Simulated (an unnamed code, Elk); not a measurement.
## Core levels of YZn

```
Y Zn
1.0
     0.00000    2.96299    2.96299
     2.96299    0.00000    2.96299
     2.96299    2.96299    0.00000
Y Zn
1 1
Direct
  0.00000 0.00000 0.00000
  0.50000 0.50000 0.50000
```

Atoms are numbered in the order listed.

The cell is the one relaxed in the Materials Project (mp-179), not relaxed further here; entries there can be hypothetical.

Spin polarisation is left out, and whether a magnetic state lies lower isn't shown here.

Theory: DFT, PBE, all-electron APW+lo, Dirac cores, scalar-relativistic bands in Elk 11.2.3 with local patches.

Numerical set-up: a Γ-centred 8×8×8 k mesh, Fermi–Dirac smearing of 0.0816 eV, R·Kmax = 8 on the mean sphere radius, lmax = 10, no spin polarisation; the unnamed code's LAPW agrees with Elk's plain run of this crystal in finding no gap (where the two part, Elk's levels and gaps are left out).

Levels are Kohn–Sham eigenvalues in eV below the Fermi level. Cores are solved by the Dirac equation on point nuclei, without Breit or QED terms; the bands are scalar-relativistic. These are initial-state values: measured binding energies are usually larger (except deep s levels of the heaviest atoms), while splittings and shifts carry over better.

Zn2 (sphere radius 2.40 bohr, 28.96 e inside): 1s 9520.4, 2s 1155.06, 2p1/2 1016.83, 2p3/2 992.96, 3s 126.14

List the core levels of Y1.

1s 16855.4, 2s 2305.1, 2p1/2 2103.6, 2p3/2 2026.9, 3s 363.68, 3p1/2 289.60, 3p3/2 277.60, 3d3/2 147.29, 3d5/2 145.15.

What are the spin–orbit splittings of the core shells of Zn2?

2p 23.9 eV.

Wall time of the runs with 2 atoms in the input: unnamed code, 17 s. They ran on one thread (processor not recorded). The unnamed code was a development build.
